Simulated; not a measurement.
**EuAl2Ga2**

**What was measured.** “Charge density wave behavior and order-disorder in the antiferromagnetic metallic series Eu(Ga1-xAlx)4”, 2018, arxiv:1804.02076 reports, for a bulk crystal of EuAl2Ga2 at 90 K: lattice constant a 4.3301 ± 0.0007 Å; lattice constant c 10.9253 ± 0.0017 Å.

The results are compared with them further down.

Method: PBE+U (U_eff = 6 eV on Eu 4f), scalar-relativistic; collinear spin; PAW, 420 eV, Γ-centred 8×8×8 mesh, 0.05 eV Gaussian smearing; PAW files: the program's generated set soft_2.

```
CELL_PARAMETERS angstrom
-2.16577 2.16577 5.55507
2.16577 -2.16577 5.55507
2.16577 2.16577 -5.55507
ATOMIC_POSITIONS crystal
Al 0.75000 0.25000 0.50000
Al 0.25000 0.75000 0.50000
Eu 0.00000 0.00000 0.00000
Ga 0.61460 0.61460 0.00000
Ga 0.38540 0.38540 0.00000
```

The chain of runs began from a structure of the Materials Project database, expanded in volume; all values here are this work's own. Such entries can be computed or ordered models and not known phases.

Magnetic state: ferromagnetic, site spin moments Eu 6.94 μB.

The geometry was relaxed with PBE+U and stays fixed; the gap of the first row includes a band path, the others are on their meshes. A negative pressure means that the level wants a smaller cell.

| level | k-mesh | gap (eV) | P (GPa) | largest spin moment (μB) | f electrons (Löwdin) |
| --- | --- | --- | --- | --- | --- |
| PBE+U (U_eff = 6 eV on Eu 4f) | 8×8×8 | metal | 0.0 | 6.94 | 6.98 |
| PBE+U (U_eff = 6 eV on Eu 4f) with spin–orbit coupling, moments started along [001] | 8×8×8 | metal | -0.1 | 6.49 | 6.97 |
| PBE+U (U_eff = 7 eV on Eu 4f) | 8×8×8 | metal | 0.1 | 6.94 | 6.98 |

Problem. And under HSE06 (8×8×8): gap, the largest spin moment, pressure?

Solution. Gap zero (metallic), pressure -0.7 GPa, largest spin moment 6.94 μB.

Problem. What do the gap, the largest spin moment and the pressure become under PBE+U (U_eff = 3 eV on Eu 4f) (8×8×8)?

Solution. Gap zero (metallic), pressure -0.5 GPa, largest spin moment 6.89 μB.

**Why the levels differ.**

To first order a pressure P at this geometry moves the equilibrium volume by ΔV/V ≈ P/B0, with B0 = 57 GPa from PBE+U's equation of state: PBE+U (U_eff = 3 eV on Eu 4f) −0.52/56.5 = −0.9 %, about 20.7 Å³/atom; HSE06 −0.72/56.5 = −1.3 %, about 20.6 Å³/atom (from 20.85). These are estimates, not relaxations.

From U = 3 to 7 eV on Eu the pressure goes from -0.5 to 0.1 GPa, the crystal stays metallic, and the largest spin moment goes from 6.89 to 6.94 μB. A larger U localises the open shell and takes it out of the bonding, so the cell wants to grow.

**Against experiment.** Measured lattice constant a of EuAl2Ga2: 4.3301 Å (90 K; “Charge density wave behavior and order-disorder in the antiferromagnetic metallic series Eu(Ga1-xAlx)4”, 2018, arxiv:1804.02076). This calculation gives 4.332 Å (0.0 %). Against the measured lattice constant c of EuAl2Ga2, 10.9253 Å (90 K; “Charge density wave behavior and order-disorder in the antiferromagnetic metallic series Eu(Ga1-xAlx)4”, 2018, arxiv:1804.02076), the calculated 11.110 Å is off by +1.7 %. The calculation is for a static lattice, without zero-point motion or thermal expansion.

Site moments are integrated over atomic spheres, and over Gaussian weights of 0.5 Å with spin–orbit coupling, which catches less, so rows with and without it don't compare exactly; the coupling itself also lowers spin moments.

The run wasn't fully tested for a lower electronic state. Only parallel moments were tried, so the real magnetic order may be another.

The hybrid's pressure is less tightly converged. Pressures are a third of the stress tensor's trace.

Timing: 12 of the runs behind this (inputs of 5 atoms) took 8.8 s to 9.7 min of wall time each (median 35 s), on 4 threads of Arm Neoverse V2. Of these: PBE+U single point (2 runs), 8.8 to 12 s each; PBE+U fixed-volume relaxation (7 runs), 34 to 41 s each; PBE+U single point with spin-orbit coupling, 74 s; HSE06 single point, 9.7 min. Launch command: `dft run input.yaml --threads 4 --pin off --max-ram 7168MiB --backend cpu --events-out ev --progress --plain --runs-dir out`. Each time covers all that its run computed. The hosts were shared, and the program was a development build.
